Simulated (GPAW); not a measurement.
Runs of GPAW 26.7.0 on NaBi. It takes space group P4/mmm (No. 123, tetragonal). The conventional cell has a = 3.405 Å, b = 3.405 Å, c = 4.867 Å, α = 90.00°, β = 90.00°, γ = 90.00°. Bi (site symmetry 4/mmm) has 4 Bi at 3.41 Å and 8 Na at 3.42 Å as nearest neighbours. Na (site symmetry 4/mmm) has 4 Na at 3.41 Å and 8 Bi at 3.42 Å as nearest neighbours. The cell is a database's computed one.

```tsv
task	level	potentials or basis	spin	k mesh	cutoff (eV)	hybrids on these orbitals	symmetry	band path	band points	spin axis theta (degrees)	mesh quality	pressure (GPa)
one-shot levels on a semilocal density	LDA	the program's PAW data sets (release 1.2.1) made for this functional, pw	off	3 × 3 × 3	600	["HSE06", "EXX", "YS-PBE0"]	point_group=False	-	-	-	coarse	-1.6
band structure	BP86	PAW data sets generated in the run's folder for this functional, pw	SOC, no magnetisation	6 × 6 × 4	800	-	-	GXMGZRAZ,XR,MA	80	90	not flagged	1.2
band structure	LDA	PAW data sets generated in the run's folder for this functional, pw	off	6 × 6 × 4	800	-	-	GXMGZRAZ,XR,MA	100	-	not flagged	(a)
band structure	BLYP	PAW data sets generated in the run's folder for this functional, pw	SOC, no magnetisation	6 × 6 × 4	800	-	-	GXMGZRAZ,XR,MA	100	0	not flagged	2.6
```

Alike in all rows: cell as given; smearing fermi-dirac 0.05 eV.

Question: Fill in the values left out.

Answer: (a) -1.9.

Caveats: some runs use coarse meshes; spin-orbit coupling is left out, which moves the levels of the heavy elements (some runs); spin-orbit coupling was added after a scalar SCF, so levels and gaps hold it while energy, forces, pressure and moments don't (some runs); this program's spin-orbit splittings come out too wide for heavy elements (some runs); the cutoff is short for stress and forces, so pressures can be off by a GPa or more (some runs); one-shot exact exchange on a metal's smeared states is rough (some runs).

Runs at the PBE level aren't shown here.

Cost: 4 timed runs behind this (inputs of 2 atoms) took 84 s to 3.1 min of wall time each, on one thread of Arm Neoverse V1 or Intel Xeon Platinum 8259CL (Skylake/Cascade Lake). For example: BLYP band structure, 84 s; BP86 band structure, 87 s; LDA band structure, 98 s. This isn't a like-for-like benchmark. The hosts were shared with other jobs.
